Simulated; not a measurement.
The system is HfS2.

```
CELL_PARAMETERS angstrom
3.63966 0.00000 0.00000
-1.81983 3.15204 0.00000
0.00000 0.00000 6.05556
ATOMIC_POSITIONS crystal
Hf 0.00000 0.00000 0.00000
S 0.33333 0.66667 0.23605
S 0.66667 0.33333 0.76395
```

The cell is a database's computed one.

Base run:

* Program: an electronic-structure code
* Functional: PBE
* Potentials or basis: built-in PAW
* Cutoff: 250 eV
* Density cutoff: 1000 eV
* k mesh: 8 × 8 × 5
* Occupations: fermi-dirac, width 0.05 eV
* Spin: no spin polarisation

Its results: band gap on the k mesh 1.18 eV, indirect (least direct gap 1.91 eV); pressure 1.9 GPa; largest force 0.231 eV/Å.

Q: The run is repeated on the same cell with these changes: functional from PBE to r2SCAN; cutoff from 250 eV to 500 eV (not typed: the program's choice for these potentials); spin from no spin polarisation to spin-orbit coupling, no magnetisation; potential files from those of the base run to others of the same set. What comes out?

A: Band gap on the k mesh 1.52 eV, indirect (least direct gap 2.27 eV); pressure 0.6 GPa; largest force 0.057 eV/Å.

Several settings changed at once, so the effect can't be laid on one alone.

Caveats: odd divisions of the mesh miss points on the zone boundary, where band edges often lie, so the gap on the mesh can be too wide (some runs); the pressure holds a Pulay correction of +16.5 GPa for the finite cutoff (some runs); spin-orbit coupling is left out, which moves the levels of the heavy elements (some runs); this functional lacks dispersion, which binds the layers, so the pressure and a relaxed spacing across them are unreliable (some runs); the cutoff lies under the one recommended for these potentials (some runs); the PAW data sets come from PBE, with cores solved anew for the run's functional, which leaves a small shift of forces and pressure (some runs).

Wall time of the runs with 3 atoms in the input: PBE single point, 0.98 s; r2SCAN band structure with spin-orbit coupling, 66 s. They ran on 2 threads of Intel Xeon Platinum 8488C (Sapphire Rapids). Launch command: `dft run input.yaml --threads 2 --pin off --max-ram 5120MiB --backend cpu --events-out ev --progress --plain --runs-dir out`. Each time covers all that its run computed. The hosts were shared with other jobs. The program was a development build.
